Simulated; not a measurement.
**Na2HgO2: the band gap up the ladder of functionals**

An exercise on one series of results from a longer session: the logs are not shown, and one member is left open.

The runs shown are made with an electronic-structure code. PAW datasets, plane waves. Spin-unpolarised throughout; all numbers are computed.

## The system as given

The cell was relaxed beforehand with r2SCAN.

The symmetry is I4/mmm (No. 139, tetragonal); a = 3.388 Å, c = 13.297 Å in the conventional setting, 15.27 Å³ an atom. Near Na stand 5 O at 2.32–2.43 Å; near Hg stand 2 O at 1.98 Å; near O stand 1 Hg at 1.98 Å and 5 Na at 2.32–2.43 Å.

As a file:

Space group I4/mmm (No. 139). a = 3.388 Å, b = 3.388 Å, c = 13.297 Å, α = 90.00°, β = 90.00°, γ = 90.00°
```csv
atom,site,symmetry,x,y,z
Na,4e,4mm,0.0000,0.0000,0.3229
Hg,2a,4/mmm,0.0000,0.0000,0.0000
O,4e,4mm,0.0000,0.0000,0.1487
```

The first run:

File input.yaml:

```yaml
crystal:
  lattice:
    - [-1.694204844, 1.694204844, 6.6483421173]
    - [1.694204844, -1.694204844, 6.6483421173]
    - [1.694204844, 1.694204844, -6.6483421173]
  atoms:
    - { symbol: Na, position: [0.32286352, 0.32286352, 0.0] }
    - { symbol: Na, position: [0.67713648, 0.67713648, 0.0] }
    - { symbol: Hg, position: [0.0, 0.0, 0.0] }
    - { symbol: O, position: [0.1486699741, 0.1486699741, 0.0] }
    - { symbol: O, position: [0.8513300259, 0.8513300259, 0.0] }
kpoints:
  mp_grid: { grid: [10, 10, 10] }
  band_path:
    path:
      - [[0.0, 0.0, 0.0], [0.0, 0.0, 0.5], [0.25, 0.25, 0.25], [0.0, 0.5, 0.0], [0.0, 0.0, 0.0], [0.5, 0.5, -0.5], [0.266234732139, 0.733765267861, -0.266234732139]]
      - [[-0.266234732139, 0.266234732139, 0.266234732139], [0.0, 0.0, 0.0]]
      - [[0.0, 0.0, 0.5], [-0.032469464277, 0.032469464277, 0.5]]
      - [[0.5, 0.5, -0.032469464277], [0.5, 0.5, -0.5]]
    npoints: 10
hamiltonian:
  xc: pbe
scf:
  occupations: { method: fermi_dirac, width: 0.02 }
  n_extra_bands: 5
output:
  forces: true
  stress: true
  eigenvalues: true
```

Among the steps run: Band structure with PBE; r2SCAN at the same geometry; HSE06; PBE+SOC at the same geometry; Single point with PBE0; LDA; DDH-PBE0 at the same geometry; Hartree-Fock.

One of the session's tables, all rows but one given; the rest of the session is left out.

```
       level  gap (eV)
         PBE      1.83
      r2SCAN      2.10
       HSE06      2.96
     PBE+SOC         ?
        PBE0      3.68
         LDA      1.73
    DDH-PBE0      3.87
Hartree-Fock      9.94
```

Estimate the missing values for PBE+SOC.

**Answer.** gap (eV): 1.74. In the column «gap (eV)» it lies between LDA (1.73) and PBE (1.83).

Meshes: PBE 10×10×10, r2SCAN 10×10×10, HSE06 6×6×6, PBE+SOC 10×10×10, PBE0 6×6×6, LDA 10×10×10, DDH-PBE0 6×6×6, Hartree-Fock 6×6×6

PBE reaches 62 % of the HSE06 value, and r2SCAN 71 %. PBE0 lies 0.72 eV above HSE06, which differs from it by screening the long-range exchange.

Limits of these values: Warnings in the runs' records: stress exchange threshold loose, stress scf threshold loose.
